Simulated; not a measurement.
# Mg5Se (Cm): notebook

The runs below take Mg5Se through band structure, with LDA, r2SCAN.

Everything below comes from runs of the program. Logs are shortened: lines on timing, memory, paths and dates and some standing lists are left out, and cuts for length are marked.

## Step 1: The structure

Symmetry: Cm, No. 8, monoclinic system. The conventional cell has a = 10.841 Å, b = 3.441 Å, c = 7.921 Å, α = 90.00°, β = 107.57°, γ = 90.00°. Se (site symmetry m) is surrounded by 6 Mg at 2.69 to 2.80 Å. Around Mg (site symmetry m) lie 2 Se at 2.80 Å. Around Mg (site symmetry m) lie 2 Se at 2.69 Å and 1 Mg at 3.05 Å. Mg (site symmetry m) is surrounded by 12 Mg at 3.05 to 3.44 Å. Mg (site symmetry m) is surrounded by 11 Mg at 3.17 to 3.44 Å. Mg (site symmetry m) is surrounded by 2 Se at 2.76 Å.

The cell comes from a database or a generator and needn't be the stable form of this composition.

## Step 2: Band structure, LDA

The input, input.yaml:

```yaml
crystal:
  lattice:
    - [5.420468, -1.720512, 0.0]
    - [5.420468, 1.720512, 0.0]
    - [-2.390487, 0.0, 7.551429]
  atoms:
    - { symbol: Se, position: [0.583233, 0.583233, 0.703526] }
    - { symbol: Mg, position: [0.279588, 0.279588, 0.672988] }
    - { symbol: Mg, position: [0.95013, 0.95013, 0.454399] }
    - { symbol: Mg, position: [0.656875, 0.656875, 0.29167] }
    - { symbol: Mg, position: [0.339645, 0.339645, 0.10467] }
    - { symbol: Mg, position: [0.023862, 0.023862, 0.939414] }
hamiltonian:
  xc: lda
  pseudopotentials: { kind: paw }
kpoints:
  mp_grid: { grid: [8, 8, 4] }
  band_path:
    path:
      - [[0.0, 0.0, 0.0], [0.5, 0.5, -1.0], [0.2754922137, 0.2754922137, -1.1804839647], [0.5, 0.5, -0.5], [0.7337352516, 0.2662647484, -0.5]]
      - [[0.2662647484, -0.2662647484, 0.5], [0.0, 0.0, 0.5], [0.7245077863, 0.7245077863, 0.1804839647]]
      - [[0.5, 0.5, -1.0], [0.6932711288, 0.3067288712, -1.0]]
      - [[0.3067288712, -0.3067288712, 0.0], [0.0, 0.0, 0.0], [0.5, 0.0, -0.5]]
      - [[0.5, 0.0, 0.0], [0.0, 0.0, 0.0]]
    npoints: 14
scf:
  occupations: { method: fermi_dirac, width: 0.05 }
  n_extra_bands: 15
output:
  forces: true
  stress: true
  eigenvalues: true
  fatbands: true
```

Potentials or basis: built-in PAW.

Started as:

```sh
dft run input.yaml --threads 2 --pin off --max-ram 5632MiB --backend cpu --events-out ev --progress --plain --runs-dir out
```

The log of the run:

```text
Warning: RAYON_NUM_THREADS=2 ignored (pool sized by the plan → 2); use --threads N
scf.n_extra_bands = 15 over 33 filled bands (N_el = 66.0): the run solves 48 bands
Engine: dft, aarch64-unknown-linux-gnu
Pseudopotentials: kind: paw
Pseudopotential: Se, paw, valence charge 16, recommended cutoff 420 eV (normal), Se.paw
Pseudopotential: Mg, paw, valence charge 10, recommended cutoff 420 eV (normal), Mg.paw
Functional definition: SPW92
  exchange = slater_x
  correlation = pw_c
Crystal: 6 atoms, lattice volume = 140.849 Å³
Basis set: ecut = 420 eV, 2765 PW (Γ)
Bands: 48, of which v1, the nominal top of the filled ones, is band 33 counted from 1 (32 counted from 0)
Symmetry: 2 space group operations
Space group: Cm (ITA 8), of the structure as read, at distance tolerance 5.2e-5 Å
k-points: 78 of 256 (time reversal used)
Non-local potential: Se, projectors of the file, l = 0: 2, l = 1: 2, l = 2: 3, l = 3: 1
Non-local potential: Mg, projectors of the file, l = 0: 3, l = 1: 2, l = 2: 1
PAW form: soft (Blöchl's): semilocal exchange-correlation on the pseudo side does not see the compensation charge
PAW frozen core: Se, regenerated for the run's functional, and the local potential with it (the file was generated under x = pbe(κ = 0.804, μ = 0.2195149727645171), c = pbe(β = 0.06672455060314922))
PAW frozen core: Mg, regenerated for the run's functional, and the local potential with it (the file was generated under x = pbe(κ = 0.804, μ = 0.2195149727645171), c = pbe(β = 0.06672455060314922))
PAW one-centre angular grid: Se, 590 points (default); XC on 64 Gauss nodes
PAW one-centre angular grid: Mg, 110 points (default); XC on 64 Gauss nodes
Initial density: superposition of atomic densities (neutral atoms: chi_scale 0, normalization atom), corrected by the library's trained network
Initial wavefunctions: pseudopotential atomic-orbital guess
Functional: x = slater, c = lda
SCF iter   1: F=—  HF=-14892.585509 eV  |F-HF|=—  |Δ(HF+E_count)|=         —  Δρ=6.49e-3  dr2=6.09e-2  ethr=1.77e-3  ⟨swp⟩=7.3  Hψ=16567  notcnv=0  defer=352
preconditioner: auto → Kerker (q_TF=auto, 2.404 Å⁻¹)  [metal: Δε(μ)=0.027 eV  Ē_g=7.889 eV  σ=0.050 eV  W_gap=0.13  n_scr=28 (ndim 8)  ℏωp=11.7 eV  f_vac=0.000  D(μ)=1.87/eV (n_scr^D=6)]
SCF iter   2: F=—  HF=-14892.563135 eV  |F-HF|=—  |Δ(HF+E_count)|=   2.24e-2  Δρ=2.74e-3  dr2=2.34e-2  ethr=9.23e-5  ⟨swp⟩=3.0  Hψ=7408  notcnv=0  defer=567
SCF iter   3: F=—  HF=-14892.558732 eV  |F-HF|=—  |Δ(HF+E_count)|=   4.40e-3  Δρ=9.28e-4  dr2=5.59e-3  ethr=3.54e-5  ⟨swp⟩=1.9  Hψ=4009  notcnv=0  defer=567
SCF iter   4: F=—  HF=-14892.557627 eV  |F-HF|=—  |Δ(HF+E_count)|=   1.10e-3  Δρ=3.03e-4  dr2=2.80e-4  ethr=8.47e-6  ⟨swp⟩=2.0  Hψ=3539  notcnv=0  defer=567
SCF iter   5: F=—  HF=-14892.557487 eV  |F-HF|=—  |Δ(HF+E_count)|=   1.40e-4  Δρ=1.36e-4  dr2=6.46e-5  ethr=4.24e-7  ⟨swp⟩=2.0  Hψ=5354  notcnv=0  defer=567
SCF iter   6: F=—  HF=-14892.557505 eV  |F-HF|=—  |Δ(HF+E_count)|=   1.86e-5  Δρ=4.57e-5  dr2=6.23e-6  ethr=9.78e-8  ⟨swp⟩=2.0  Hψ=5411  notcnv=0  defer=567
SCF iter   7: F=—  HF=-14892.557504 eV  |F-HF|=—  |Δ(HF+E_count)|=   1.43e-6  Δρ=1.13e-5  dr2=3.96e-7  ethr=9.44e-9  ⟨swp⟩=2.0  Hψ=3536  notcnv=0  defer=567
SCF iter   8: F=-14892.557504 eV  HF=-14892.557504 eV  |F-HF|=1.29e-8  |Δ(HF+E_count)|=   1.22e-7  Δρ=2.80e-6  dr2=1.46e-8  ethr=1.52e-10  ⟨swp⟩=11.7  Hψ=19297  notcnv=0
SCF 1 converged in 8 iterations: F = -14892.557504 eV  dr2 = 1.46e-8
NSCF: frozen V_eff on 145 k-points
SCF converged after 8 iterations
Free energy (F): -14892.557504 eV
Harris-Foulkes:  -14892.557504 eV  (|F-HF|=1.29e-8)
Internal energy: -14892.540857 eV  (E = F + TS)
E sigma→0 (E₀):  -14892.549180 eV
Entropy (-TS):   -0.016647 eV (-2.775 meV/atom)
Fermi energy:    5.947450 eV
--- Per-component energies (eV) ---
  E_band       = -2198.806835
  E_kinetic    = 496.553051
  E_local      = -11012.533484  (includes V_loc(G=0)·N_el)
  E_nonlocal   = -106.197378
  E_hartree    = 4319.687684
  E_xc         = -245.103805
  E_vxc        = -282.427585  (∫ρ·V_xc dr)
  E_paw        = -3184.945414  (= ΣΔE_a)
  E_vpaw       = 66.424650  (= ΣTr[D̂ρ^β])
  E_aug_tail   = -0.000603  (compensation charges beyond the density's cutoff)
  E_ewald      = -5162.970666
  E_core_change = 2.969759  (= ΣΔE_core)
  E_smearing   = -0.016647  (= −TS)
  E_closure    = -0.000000  (closes the sum)
  Σ components = -14892.557504   (vs F -14892.557504, Δ=0.00e0)
--- Forces (eV/Å), atoms counted from 1 ---
  atom   1  Se    -0.00615240     0.00000000    -0.03517615
  atom   2  Mg    -0.10933533     0.00000000     0.00010670
  atom   3  Mg     0.05112897    -0.00000000     0.15682576
  atom   4  Mg     0.01446064     0.00000000     0.03094839
  atom   5  Mg     0.01199865     0.00000000    -0.01570121
  atom   6  Mg     0.03793979    -0.00000000    -0.13702536
  max |Σ_I F_I| component: 4.03e-5 eV/Å
--- Stress (GPa, compression-positive) ---
       -2.862793       0.000000       0.172490
        0.000000      -1.608682       0.000000
        0.172490       0.000000      -2.575715
  P = ⅓ Tr σ = -2.3491 GPa (-23.491 kbar)
--- Band table (eV; the first three rows and the last of 78) ---
  k-point 0: bands = ["-69.7456", "-69.5732", "-69.5544", "-69.4921", "-69.4786", "-42.0082", "-42.0074", "-41.9801", "-41.9771", "-41.9656", "-37.1801", "-37.1682", "-37.1651", "-37.0007", "-36.9990", "-36.9986", "-36.9862", "-36.9852", "-36.9718", "-36.9271", "-36.9217", "-36.9153", "-36.9039", "-36.8996", "-36.8944", "-7.8999", "0.2530", "0.5442", "1.4656", "3.2942", "4.2575", "4.7544", "5.1579", "6.0950", "7.8928", "8.6951", "9.4110", "9.6208", "10.1713", "10.6251", "12.1334", "12.9096", "13.0018", "13.1059", "13.9345", "14.2609", "14.8042", "14.9007"]
  k-point 1: bands = ["-69.7456", "-69.5732", "-69.5544", "-69.4921", "-69.4786", "-42.0082", "-42.0074", "-41.9801", "-41.9771", "-41.9656", "-37.1801", "-37.1682", "-37.1651", "-37.0007", "-36.9990", "-36.9986", "-36.9862", "-36.9853", "-36.9718", "-36.9271", "-36.9217", "-36.9153", "-36.9039", "-36.8996", "-36.8944", "-7.8989", "-0.1761", "1.2112", "1.4861", "2.9386", "4.7390", "4.7545", "5.3685", "5.4507", "7.3837", "7.9999", "9.0766", "10.4700", "10.9841", "12.0299", "12.1553", "12.6944", "12.9543", "13.5617", "13.6472", "14.1820", "14.2566", "14.7503"]
  k-point 2: bands = ["-69.7456", "-69.5732", "-69.5544", "-69.4921", "-69.4786", "-42.0082", "-42.0074", "-41.9801", "-41.9771", "-41.9656", "-37.1801", "-37.1682", "-37.1651", "-37.0007", "-36.9990", "-36.9986", "-36.9862", "-36.9853", "-36.9718", "-36.9271", "-36.9217", "-36.9153", "-36.9040", "-36.8996", "-36.8944", "-7.8978", "-0.3672", "1.4047", "2.0147", "2.4150", "4.7255", "4.7546", "5.5624", "6.0536", "6.2358", "7.1106", "9.9595", "10.6191", "11.9644", "12.1216", "12.6216", "12.8410", "13.2528", "13.5425", "13.7370", "14.1401", "14.3789", "14.7727"]
  k-point 77: bands = ["-69.7456", "-69.5732", "-69.5544", "-69.4921", "-69.4786", "-42.0082", "-42.0074", "-41.9801", "-41.9771", "-41.9656", "-37.1800", "-37.1682", "-37.1651", "-37.0007", "-36.9989", "-36.9986", "-36.9862", "-36.9848", "-36.9719", "-36.9269", "-36.9218", "-36.9154", "-36.9038", "-36.8996", "-36.8951", "-7.8531", "-0.1542", "0.6481", "1.5134", "2.8216", "3.8498", "4.7241", "5.4357", "7.0996", "7.7079", "9.0199", "10.2845", "10.8172", "11.4795", "11.6287", "11.7148", "12.1699", "12.8915", "13.0988", "13.4458", "14.0297", "14.6004", "15.2185"]
```

Wall time 73 s (2 threads of Arm Neoverse V2, shared host); peak memory 0.68 GiB.

Results:

| Quantity | Value |
| --- | --- |
| Free energy | -14892.5575 eV |
| Pressure | -2.3 GPa |
| Largest force | 0.165 eV/Å |
| Band gap on the k mesh | none (metal or under the smearing width) |

Forces on the atoms (eV/Å):
```
Se  -0.006  0.000 -0.035
Mg  -0.109  0.000  0.000
Mg   0.051  0.000  0.157
Mg   0.014  0.000  0.031
Mg   0.012  0.000 -0.016
Mg   0.038  0.000 -0.137
```

Stress tensor (GPa, compression positive):
```
-2.86  0.00  0.17
 0.00 -1.61  0.00
 0.17  0.00 -2.58
```

Levels at the corners of the path, in eV from the Fermi level:
| point | band 30 | band 31 | band 32 | band 33 | band 34 | band 35 | band 36 | band 37 |
| --- | --- | --- | --- | --- | --- | --- | --- | --- |
| Γ | -2.65 | -1.69 | -1.19 | -0.79 | 0.15 | 1.95 | 2.75 | 3.46 |
| Y | -3.33 | -2.10 | -1.22 | -0.34 | 1.20 | 1.81 | 3.24 | 4.30 |
| F | -3.27 | -1.21 | -1.18 | -0.73 | 0.42 | 2.08 | 2.60 | 3.59 |
| L | -3.13 | -2.10 | -1.22 | -0.51 | 1.15 | 1.76 | 3.07 | 4.34 |
| I | -2.14 | -1.74 | -1.21 | -0.38 | 0.02 | 0.70 | 1.68 | 2.18 |
| I1 | -2.14 | -1.74 | -1.21 | -0.38 | 0.02 | 0.70 | 1.68 | 2.18 |
| Z | -3.53 | -1.22 | -1.19 | -0.39 | 0.11 | 0.29 | 1.16 | 4.01 |
| F1 | -3.27 | -1.21 | -1.18 | -0.73 | 0.42 | 2.08 | 2.60 | 3.59 |
| Y | -3.33 | -2.10 | -1.22 | -0.34 | 1.20 | 1.81 | 3.24 | 4.30 |
| X1 | -2.53 | -1.99 | -0.92 | -0.27 | -0.12 | 0.73 | 1.94 | 2.35 |
| X | -2.53 | -1.99 | -0.92 | -0.27 | -0.12 | 0.73 | 1.94 | 2.35 |
| Γ | -2.65 | -1.69 | -1.19 | -0.79 | 0.15 | 1.95 | 2.75 | 3.46 |
| N | -2.41 | -1.50 | -1.40 | 0.14 | 0.25 | 0.84 | 1.32 | 1.83 |
| M | -2.44 | -1.85 | -0.82 | -0.33 | -0.04 | 0.22 | 1.43 | 1.78 |
| Γ | -2.65 | -1.69 | -1.19 | -0.79 | 0.15 | 1.95 | 2.75 | 3.46 |

Caveat: the PAW data sets come from PBE, with cores solved anew for the run's functional, which leaves a small shift of forces and pressure.

## Step 3: Band structure, r2SCAN

Edit input.yaml of step 2 so:

```diff
@@ -13,3 +13,3 @@
 hamiltonian:
-  xc: lda
+  xc: r2scan
   pseudopotentials: { kind: paw }
@@ -32,2 +32,6 @@
   eigenvalues: true
-  fatbands: true
+  fatbands: false
+  write_density: true
+  write_potential: true
+  elf: true
+  volumetric_format: npy
```

Potentials or basis: built-in PAW.

Started as:

```sh
dft run input.yaml --threads 2 --pin off --max-ram 5632MiB --backend cpu --events-out ev --progress --plain --runs-dir out
```

It took 1.8 min on 2 threads of Arm Neoverse V2, shared host; peak memory 1.3 GiB.

Results (log left out):

| Quantity | Value |
| --- | --- |
| Free energy | -15111.5036 eV |
| Pressure | -0.8 GPa |
| Largest force | 0.172 eV/Å |
| Band gap on the k mesh | none (metal or under the smearing width) |

Forces in eV/Å, atoms in the order of the input:
```
Se  -0.022  0.000 -0.087
Mg  -0.076  0.000 -0.009
Mg   0.050  0.000  0.164
Mg   0.024  0.000  0.014
Mg   0.032  0.000  0.041
Mg  -0.007  0.000 -0.124
```

Stress tensor (GPa, compression positive):
```
-1.23  0.00  0.35
 0.00 -0.45  0.00
 0.35  0.00 -0.77
```

Levels at the corners of the path, in eV from the Fermi level:
| point | band 30 | band 31 | band 32 | band 33 | band 34 | band 35 | band 36 | band 37 |
| --- | --- | --- | --- | --- | --- | --- | --- | --- |
| Γ | -2.79 | -1.91 | -1.48 | -0.74 | 0.05 | 2.17 | 3.04 | 3.74 |
| Y | -3.58 | -2.25 | -1.51 | -0.45 | 1.31 | 2.12 | 3.56 | 4.61 |
| F | -3.51 | -1.50 | -1.29 | -0.85 | 0.58 | 2.25 | 2.83 | 3.91 |
| L | -3.38 | -2.21 | -1.51 | -0.66 | 1.35 | 1.93 | 3.42 | 4.69 |
| I | -2.29 | -1.87 | -1.26 | -0.47 | 0.10 | 0.75 | 1.90 | 2.36 |
| I1 | -2.29 | -1.87 | -1.26 | -0.47 | 0.10 | 0.75 | 1.90 | 2.36 |
| Z | -3.81 | -1.48 | -1.31 | -0.47 | 0.07 | 0.39 | 1.35 | 4.49 |
| F1 | -3.51 | -1.50 | -1.29 | -0.85 | 0.58 | 2.25 | 2.83 | 3.91 |
| Y | -3.58 | -2.25 | -1.51 | -0.45 | 1.31 | 2.12 | 3.56 | 4.61 |
| X1 | -2.71 | -2.15 | -1.02 | -0.33 | -0.07 | 0.84 | 2.07 | 2.59 |
| X | -2.71 | -2.15 | -1.02 | -0.33 | -0.07 | 0.84 | 2.07 | 2.59 |
| Γ | -2.79 | -1.91 | -1.48 | -0.74 | 0.05 | 2.17 | 3.04 | 3.74 |
| N | -2.60 | -1.57 | -1.44 | 0.07 | 0.24 | 0.93 | 1.45 | 1.96 |
| M | -2.55 | -2.05 | -0.80 | -0.26 | -0.05 | 0.25 | 1.44 | 1.92 |
| Γ | -2.79 | -1.91 | -1.48 | -0.74 | 0.05 | 2.17 | 3.04 | 3.74 |

Caveat: the PAW data sets come from PBE, with cores solved anew for the run's functional, which leaves a small shift of forces and pressure.
